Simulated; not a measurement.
## 4 guesses for TiBr3 and where they end

All numbers below come from DFT PBE, scalar-relativistic, plane waves, PAW. All cells share a 420 eV cutoff and Γ-centred k meshes spaced at most about 0.3 Å⁻¹ (about 0.25 or finer for metals, 2π included). Collinear spin in cells that started with moments and kept them past the coarse steps, no spin elsewhere.

Each guess was relaxed in cell and atoms at zero pressure, within the symmetry of its start. All energies are static (0 K, no zero-point motion). Coordination counts Br atoms around Ti (those within 1.25 times the shortest such distance or 1.15 times the sum of covalent radii, 1.27 where that leaves under three; a plus sign parts nearer from farther groups).

```csv
guess,made from,start group,V start (Å³/atom),end group,V end (Å³/atom),coordination at the end,gap on mesh (eV),largest moment (μB),E over the lowest end (meV/atom)
1,random cell,Cmmm,29.3,?,?,?,?,?,?
2,random cell,P6/mmm,32.5,P6/mmm (anti-Li3N),28.0,Ti 2+6,0,0.9,443
3,random cell,P-6m2,29.6,P-6m2,45.0,Ti 6,0,0.5,65
4,a cell as deposited in COD,R-3,28.2,R-3,32.8,Ti 6,0,0.8,0
```

Guess 1 as it starts:

Space group Cmmm (No. 65). a = 5.782 Å, b = 6.602 Å, c = 6.141 Å, α = 90.00°, β = 90.00°, γ = 90.00°
```
atom  site  symmetry       x       y       z
  Ti    2d       mmm  0.0000  0.0000  0.5000
  Br    4i       m2m  0.5000  0.1749  0.0000
  Br    2c       mmm  0.5000  0.0000  0.5000
```

Problem. Fill in the missing row: what does this guess relax into, and where does it rank?

Solution. It ends in space group Cmmm (No. 65), with a = 5.134 Å, b = 14.564 Å, c = 3.669 Å, 34.3 Å³/atom and no gap; its coordination is Ti 6, with moments up to 0.8 μB. It lies 65 meV/atom over the lowest end, within the noise of guess 3 and below guess 2. Counting Br atoms around Ti, this end and the lowest (guess 4) both have Ti 6.

Space group Cmmm (No. 65). a = 5.134 Å, b = 14.564 Å, c = 3.669 Å, α = 90.00°, β = 90.00°, γ = 90.00°
```
atom  site  symmetry       x       y       z
  Ti    2d       mmm  0.0000  0.0000  0.5000
  Br    4i       m2m  0.5000  0.3741  0.0000
  Br    2c       mmm  0.5000  0.0000  0.5000
```

The zero of energy is the elements' standard structures at the same level; no fitted shifts are applied. The references include crystalline Br.

Problem. Is the lowest end bound against the elements?

Solution. Yes: its formation energy is −1.23 eV/atom. It lies below the elements, which doesn't yet make it stable against other compounds or structures.

The k mesh leaves some 4 meV/atom of noise in the energy of each metallic cell. No dispersion correction is applied, so the spacing and binding between layers, chains or molecules are poorly described (R-3, P-6m2, Cmmm), and this can change margins and order among such cells. In such compounds of Ti a zero gap at this level may well be an artefact, since no Hubbard U is applied. The reference form of Br is held partly by dispersion forces, which this level lacks. The magnetic state reached may not be the lowest. Cells relaxed within their symmetry can be saddle points. Some types were kept out of the candidates beforehand, so the set may lack a known form.

Cost: 4 of the runs behind this (PBE cell relaxation; inputs of 4 to 8 atoms) needed 1.9 to 8.3 min of wall time each, on one thread of Arm Neoverse V2. Launch command: `dft run input.yaml --threads 1 --pin off --max-ram 2560MiB --backend cpu --events-out ev --progress --plain --runs-dir out`. The hosts were shared with other jobs. The program was a development build.
